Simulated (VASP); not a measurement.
# AlAs (F-43m) in VASP: notebook, part 2 of 2

VASP 6.6.1.

## (3) G0W0 quasiparticle levels, PBE

The input, POSCAR:

```
AlAs
1.0
    0.0000000000      2.8304000000      2.8304000000
    2.8304000000      0.0000000000      2.8304000000
    2.8304000000      2.8304000000      0.0000000000
As Al
1 1
Direct
    0.7500000000      0.7500000000      0.7500000000
    0.0000000000      0.0000000000      0.0000000000
```

The input, INCAR.step1:

```
  ALGO = Fast
  EDIFF = 1E-8
  ENCUT = 450
  GGA = PE
  ISMEAR = 0
  LASPH = True
  LCHARG = False
  LREAL = False
  LWAVE = True
  NELM = 80
  PREC = Accurate
  SIGMA = 0.01
```

The input, INCAR.step2:

```
  ALGO = Exact
  EDIFF = 1E-8
  ENCUT = 450
  GGA = PE
  ISMEAR = 0
  ISTART = 1
  LASPH = True
  LCHARG = False
  LOPTICS = True
  LREAL = False
  LWAVE = True
  NBANDS = 112
  NELM = 1
  PREC = Accurate
  SIGMA = 0.01
```

The input, INCAR.step3:

```
  ALGO = EVGW0
  EDIFF = 1E-8
  ENCUT = 450
  ENCUTGW = 200
  GGA = PE
  ISMEAR = 0
  ISTART = 1
  LASPH = True
  LCHARG = False
  LREAL = False
  LWAVE = False
  NBANDS = 112
  NBANDSGW = 12
  NELMGW = 1
  NOMEGA = 48
  PREC = Accurate
  PRECFOCK = Fast
  SIGMA = 0.01
```

The input, KPOINTS:

```
k-points
0
Gamma
  3 3 3
```

Potentials or basis: VASP PAW PBE potentials, release 64 (As_GW, Al_GW).

On the command line:

```
> cat potpaw_PBE.64/As_GW/POTCAR potpaw_PBE.64/Al_GW/POTCAR > POTCAR
> cp INCAR.step1 INCAR
> mpirun -np 1 vasp_std > vasp.out
> cp INCAR.step2 INCAR
> mpirun -np 1 vasp_std > vasp.out
> cp INCAR.step3 INCAR
> mpirun -np 1 vasp_std > vasp.out
```

OUTCAR:

```text
EDIFF = 1E-8
   ENCUT = 450
   ENCUTGW = 200
   GGA = PE
   ISMEAR = 0
   ISTART = 1
   LASPH = True
   LREAL = False
   NELMGW = 1
   PREC = Accurate
   PRECFOCK = Fast

 Found      4 irreducible k-points:

 Following reciprocal coordinates:
            Coordinates               Weight
[... 84 lines left out ...]
      1      -8.3335      -8.9679     -11.7538     -10.8836     -17.8583       0.7291       2.0000       1.2409
      2       3.5352       2.9359     -12.0730     -11.2966     -13.6193       0.7719       2.0000       0.0629
      3       3.5352       2.9359     -12.0730     -11.2966     -13.6193       0.7719       2.0000       0.0629
      4       3.5352       2.9359     -12.0730     -11.2966     -13.6193       0.7719       2.0000       0.0629
      5       5.5669       5.9832      -9.3782      -9.9194      -5.1830       0.7692       0.0000      -0.0883
      6       7.7457       7.9105      -8.9106      -9.1275      -4.4303       0.7594       0.0000      -0.1132
      7       7.7457       7.9105      -8.9106      -9.1275      -4.4303       0.7594       0.0000      -0.1132
      8       7.7457       7.9105      -8.9106      -9.1275      -4.4303       0.7594       0.0000      -0.1132
      9      12.3652      12.2512      -7.5826      -7.4384      -2.1530       0.7903       0.0000      -0.3519
     10      12.4762      12.6273      -8.8719      -9.0745      -3.6484       0.7457       0.0000      -0.2133
     11      12.4762      12.6273      -8.8719      -9.0745      -3.6484       0.7457       0.0000      -0.2133
     12      14.9039      14.7963      -7.7071      -7.5650      -1.9594       0.7572       0.0000      -0.5380
[... 36 lines left out ...]
      1      -6.4707      -6.9271     -12.3997     -11.7396     -17.8755       0.6914       2.0000       0.8326
      2      -1.5717      -2.2671     -10.9294      -9.9715     -13.9439       0.7260       2.0000       0.2152
      3      -0.0239      -0.7385     -10.6154      -9.6573     -12.8616       0.7460       2.0000       0.1285
      4       1.9771       1.3131     -11.5259     -10.6486     -13.3800       0.7569       2.0000       0.0792
      5       6.0685       6.1181      -8.2800      -8.3442      -4.1209       0.7733       0.0000      -0.0898
      6       9.8457       9.9749      -9.2711      -9.4415      -4.5482       0.7580       0.0000      -0.1693
      7      10.7797      10.9607      -9.0727      -9.3165      -3.8466       0.7424       0.0000      -0.2346
      8      11.0997      11.3173      -9.2621      -9.5561      -3.9735       0.7401       0.0000      -0.2428
      9      11.4261      11.5773      -9.0639      -9.2668      -3.8189       0.7451       0.0000      -0.2409
     10      12.3724      12.4422      -8.7713      -8.8635      -3.5306       0.7568       0.0000      -0.2665
     11      17.8105      17.7599      -8.0873      -8.0199      -2.0343       0.7506       0.0000      -0.6880
     12      18.2421      18.1763      -8.2364      -8.1484      -2.0993       0.7477       0.0000      -0.7572
```

OUTCAR.step2:

```text
EDIFF = 1E-8
   ENCUT = 450
   GGA = PE
   ISMEAR = 0
[... 517 lines left out ...]
  --------------------------------------------------------------------------------------------------------------
     0.00000    23.33216    23.33216    23.33216    -0.00000    -0.00000    -0.00000
     1.28948    28.69042    28.69042    28.69042    -0.00000    -0.00000    -0.00000
     2.57897    40.79616    40.79616    40.79616    -0.00000    -0.00000    -0.00000
     3.86845     3.14583     3.14583     3.14583    -0.00000    -0.00000     0.00000
     5.15793    -3.88047    -3.88047    -3.88047     0.00000     0.00000     0.00000
     6.44742   -10.99640   -10.99640   -10.99640     0.00000     0.00000     0.00000
[... 92 lines left out ...]
   126.36936     0.97789     0.97789     0.97789     0.00000     0.00000     0.00000
   127.65885     0.97835     0.97835     0.97835     0.00000     0.00000     0.00000
```

The run converged, but some of its settings lie outside the range that counts as converged, so its numbers aren't taken as properties of the crystal.

What came out:

| Property | Result |
| --- | --- |
| Band gap on the k mesh, mean-field level | 1.92 eV, indirect (least direct gap 2.03 eV) |
| Quasiparticle gap | 2.53 eV |
| Least direct quasiparticle gap | 3.05 eV |

Caveat: the k mesh is coarse (spacing up to 0.64 Å⁻¹), so the values aren't converged; bands, screening cutoff and mesh are small and nothing is extrapolated, so the quasiparticle values aren't converged; an odd mesh through Γ misses points on the zone boundary, where band edges often lie.

## (4) G0W0 quasiparticle levels, PBE

POSCAR is that of step 3.

INCAR.step1 is that of step 3.

INCAR.step2: that of step 3 with these lines changed.

```diff
@@ -11,3 +11,3 @@
   LWAVE = True
-  NBANDS = 112
+  NBANDS = 58
   NELM = 1
```

INCAR.step3: that of step 3 with these lines changed.

```diff
@@ -3,3 +3,3 @@
   ENCUT = 450
-  ENCUTGW = 200
+  ENCUTGW = 150
   GGA = PE
@@ -11,3 +11,3 @@
   LWAVE = False
-  NBANDS = 112
+  NBANDS = 58
   NBANDSGW = 12
```

The input, KPOINTS:

```
k-points
0
Gamma
  5 5 5
```

Potentials or basis: VASP PAW PBE potentials, release 64 (As_GW, Al_GW).

On the command line:

```
> cat potpaw_PBE.64/As_GW/POTCAR potpaw_PBE.64/Al_GW/POTCAR > POTCAR
> cp INCAR.step1 INCAR
> mpirun -np 1 vasp_std > vasp.out
> cp INCAR.step2 INCAR
> mpirun -np 1 vasp_std > vasp.out
> cp INCAR.step3 INCAR
> mpirun -np 1 vasp_std > vasp.out
```

OUTCAR:

```text
EDIFF = 1E-8
   ENCUT = 450
   ENCUTGW = 150
   GGA = PE
   ISMEAR = 0
   ISTART = 1
   LASPH = True
   LREAL = False
   NELMGW = 1
   PREC = Accurate
   PRECFOCK = Fast

 Found     10 irreducible k-points:

 Following reciprocal coordinates:
            Coordinates               Weight
  0.000000  0.000000  0.000000      1.000000
  0.200000  0.000000  0.000000      8.000000
[... 86 lines left out ...]
      3       3.4396       3.0624     -11.7704     -11.2771     -13.1495       0.7646       2.0000       0.0558
      4       3.4396       3.0624     -11.7704     -11.2771     -13.1495       0.7646       2.0000       0.0558
      5       5.4840       6.0617      -9.1953      -9.9427      -5.6833       0.7730       0.0000      -0.0735
      6       7.7158       8.0560      -8.7015      -9.1522      -4.6139       0.7550       0.0000      -0.0955
      7       7.7158       8.0560      -8.7015      -9.1522      -4.6139       0.7550       0.0000      -0.0955
      8       7.7158       8.0560      -8.7015      -9.1522      -4.6139       0.7550       0.0000      -0.0955
      9      12.3008      12.3842      -7.4354      -7.5463      -2.2847       0.7520       0.0000      -0.2819
     10      12.4415      12.7586      -8.6576      -9.0841      -3.6835       0.7435       0.0000      -0.2438
     11      12.4415      12.7586      -8.6576      -9.0841      -3.6835       0.7435       0.0000      -0.2438
     12      14.8652      14.9328      -7.5479      -7.6383      -2.0245       0.7476       0.0000      -0.5226
[... 68 lines left out ...]
      1      -6.8001      -7.0920     -12.0374     -11.6125     -17.8312       0.6869       2.0000       0.8853
      2      -1.8204      -2.3527     -10.5399      -9.7776     -13.8936       0.6983       2.0000       0.2432
      3       0.7677       0.2592     -10.7961     -10.1051     -12.8997       0.7360       2.0000       0.0942
      4       2.2256       1.7655     -11.3917     -10.7819     -13.1045       0.7544       2.0000       0.0670
      5       6.4492       6.7352      -8.3935      -8.7652      -4.6183       0.7694       0.0000      -0.0829
      6       8.5953       8.9314      -8.8536      -9.2994      -4.6435       0.7540       0.0000      -0.1158
      7       9.3549       9.6748      -8.6173      -9.0459      -4.0743       0.7463       0.0000      -0.1433
      8      11.3748      11.7239      -9.1112      -9.5867      -4.1145       0.7340       0.0000      -0.2460
      9      12.4939      12.7597      -8.5583      -8.9219      -3.1724       0.7310       0.0000      -0.3257
     10      12.9101      13.1657      -8.6642      -9.0103      -3.3884       0.7384       0.0000      -0.3377
     11      15.1561      15.2744      -7.7160      -7.8730      -2.2677       0.7535       0.0000      -0.4911
     12      18.0440      18.4512      -9.3434      -9.8989      -3.0847       0.7330       0.0000      -0.8672

 [... further k-points ...]
```

OUTCAR.step2:

```text
EDIFF = 1E-8
   ENCUT = 450
   GGA = PE
   ISMEAR = 0
[... 560 lines left out ...]
  --------------------------------------------------------------------------------------------------------------
     0.00000    13.03693    13.03693    13.03693    -0.00000    -0.00000    -0.00000
     0.84066    13.77208    13.77208    13.77208    -0.00000    -0.00000    -0.00000
     1.68133    17.59972    17.59972    17.59972    -0.00000    -0.00000    -0.00000
     2.52199    21.13576    21.13576    21.13576    -0.00000    -0.00000    -0.00000
     3.36265     6.01662     6.01662     6.01662    -0.00000    -0.00000    -0.00000
     4.20332     5.31220     5.31220     5.31220    -0.00000    -0.00000     0.00000
[... 92 lines left out ...]
    82.38503     0.96062     0.96062     0.96062     0.00000     0.00000     0.00000
    83.22570     0.96144     0.96144     0.96144     0.00000     0.00000     0.00000
```

These settings aren't checked as converged: the numbers below hold their error.

What came out:

| Property | Result |
| --- | --- |
| Band gap on the k mesh, mean-field level | 1.64 eV, indirect (least direct gap 2.04 eV) |
| Quasiparticle gap | 2.15 eV |
| Least direct quasiparticle gap | 3.00 eV |

Caveat: bands, screening cutoff and mesh are small and nothing is extrapolated, so the quasiparticle values aren't converged; an odd mesh through Γ misses points on the zone boundary, where band edges often lie.
